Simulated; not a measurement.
Level of theory: DFT PBE, scalar-relativistic, plane waves, PAW. Settings: cutoff 420 eV, Γ-centred meshes spaced at most about 0.3 Å⁻¹, and about 0.25 Å⁻¹ or finer for metals (2π included), Gaussian smearing. Collinear spin in cells that started with moments and kept them past the coarse steps, no spin elsewhere.

All energies are static (0 K, no zero-point motion). Lower structures may exist.

Problem. Which of these relaxed structures of Sc3In is the lowest in energy?
A.

```cif
data_structure
_symmetry_space_group_name_H-M 'Fm-3m'
_symmetry_Int_Tables_number 225
_cell_length_a 7.1951
_cell_length_b 7.1951
_cell_length_c 7.1951
_cell_angle_alpha 90.000
_cell_angle_beta 90.000
_cell_angle_gamma 90.000
_cell_volume 372.49
loop_
_atom_site_label
_atom_site_type_symbol
_atom_site_symmetry_multiplicity
_atom_site_Wyckoff_symbol
_atom_site_fract_x
_atom_site_fract_y
_atom_site_fract_z
_atom_site_occupancy
Sc1 Sc 4 b 0.50000 0.00000 0.00000 1
Sc2 Sc 8 c 0.25000 0.25000 0.75000 1
In1 In 4 a 0.00000 0.00000 0.00000 1
```

B.

```cif
data_structure
_symmetry_space_group_name_H-M 'P-6m2'
_symmetry_Int_Tables_number 187
_cell_length_a 3.3060
_cell_length_b 3.3060
_cell_length_c 11.1154
_cell_angle_alpha 90.000
_cell_angle_beta 90.000
_cell_angle_gamma 120.000
_cell_volume 105.21
loop_
_atom_site_label
_atom_site_type_symbol
_atom_site_symmetry_multiplicity
_atom_site_Wyckoff_symbol
_atom_site_fract_x
_atom_site_fract_y
_atom_site_fract_z
_atom_site_occupancy
Sc1 Sc 2 g 0.00000 0.00000 0.72662 1
Sc2 Sc 1 f 0.66667 0.33333 0.50000 1
In1 In 1 a 0.00000 0.00000 0.00000 1
```

C.

```cif
data_structure
_symmetry_space_group_name_H-M 'P6_3/mmc'
_symmetry_Int_Tables_number 194
_cell_length_a 6.4217
_cell_length_b 6.4217
_cell_length_c 5.2191
_cell_angle_alpha 90.000
_cell_angle_beta 90.000
_cell_angle_gamma 120.000
_cell_volume 186.39
loop_
_atom_site_label
_atom_site_type_symbol
_atom_site_symmetry_multiplicity
_atom_site_Wyckoff_symbol
_atom_site_fract_x
_atom_site_fract_y
_atom_site_fract_z
_atom_site_occupancy
Sc1 Sc 6 h 0.83153 0.16847 0.25000 1
In1 In 2 c 0.33333 0.66667 0.25000 1
```

Solution. C. It has the Ni3Sn (D0_19) type, space group P6_3/mmc (No. 194); the next, A, with the BiF3 (D0_3) type, space group Fm-3m (No. 225), lies 128 meV/atom higher. Largest moments: C 0.3 μB, A 0.4 μB, B no spin. Counting all near atoms (those within 1.25 times the shortest distance at each site; a plus sign parts nearer from farther groups), the lowest has Sc 12, In 12 and the next has Sc 8+6, In 8+6.

Another magnetic order may lie lower. The P6_3/mmc cell at 23.3 Å³/atom was relaxed from a cell as deposited in COD. Cells relaxed within their symmetry can be saddle points. Some types were kept out of the candidates beforehand, so the set may lack a known form.

Time and hardware: 3 of the runs behind this (PBE cell relaxation; inputs of 4 to 8 atoms) needed 1.7 to 3.4 min of wall time each, on one thread of Arm Neoverse V2. Launch command: `dft run input.yaml --threads 1 --pin off --max-ram 2560MiB --backend cpu --events-out ev --progress --plain --runs-dir out`. The hosts were shared with other jobs. The program was a development build.
